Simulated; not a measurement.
CrSe2:

```xyz
3
Lattice="3.5281 0.0000 0.0000 -1.7640 3.0554 0.0000 0.0000 0.0000 5.7730" Properties=species:S:1:pos:R:3 pbc="T T T"
Se    0.0000    2.0369    1.4268
Se    1.7640    1.0185    4.3462
Cr    0.0000    0.0000    0.0000
```

The cell comes from a database or a generator and needn't be the stable form of this composition.

- Program: an electronic-structure code
- Task: relaxation of cell and atoms
- Functional: RPBE
- Dispersion: D4
- Potentials or basis: built-in PAW
- Cutoff: 420 eV (not typed: the program's choice for these potentials)
- k mesh: 9 × 9 × 5
- Occupations: fermi-dirac, width 0.05 eV
- Spin: collinear spin, ferromagnetic start
- Starting moments: [0.0, 0.0, 3.0] μB

At the start: volume 20.74 Å³/atom.

Where does the relaxation end?

It ends after 7 steps and the volume is 18.51 Å³/atom (-10.8 %); space group P-3m1 (No. 164, to 0.05 Å); moment 2.18 μB per cell.

Step by step:
```csv
step,energy change (eV),largest force (eV/Å),volume (Å³)
1,0.0000,0.2150,62.23
2,-0.0923,0.5691,54.42
3,-0.1190,0.1406,56.13
4,-0.1229,0.0047,55.72
5,-0.1233,0.0123,55.43
6,-0.1234,0.0000,55.54
7,-0.1221,0.0004,55.54
```

Final structure:
```
Se Cr
1.0
     3.41985    0.00000    0.00000
    -1.70992    2.96167    0.00000
     0.00000    0.00000    5.48336
Se Cr
2 1
Direct
  0.33333 0.66667 0.26688
  0.66667 0.33333 0.73312
  0.00000 0.00000 0.00000
```

Caveat: the plane-wave basis is chosen anew once the cell has moved, so the energies of steps on either side of that aren't comparable; a cell with one magnetic atom can't hold antiferromagnetic order, which such compounds often take; the PAW data sets come from PBE, with cores solved anew for the run's functional, which leaves a small shift of forces and pressure.

Timing: the RPBE+D4 cell relaxation behind this (3 atoms in its input) took 18 s of wall time on 2 threads of Intel Xeon 6975P-C (Granite Rapids), with a peak memory of 0.53 GiB. The command was `dft run input.yaml --threads 2 --pin off --max-ram 5632MiB --backend cpu --events-out ev --progress --plain --runs-dir out`. The host was shared, and the program was a development build.
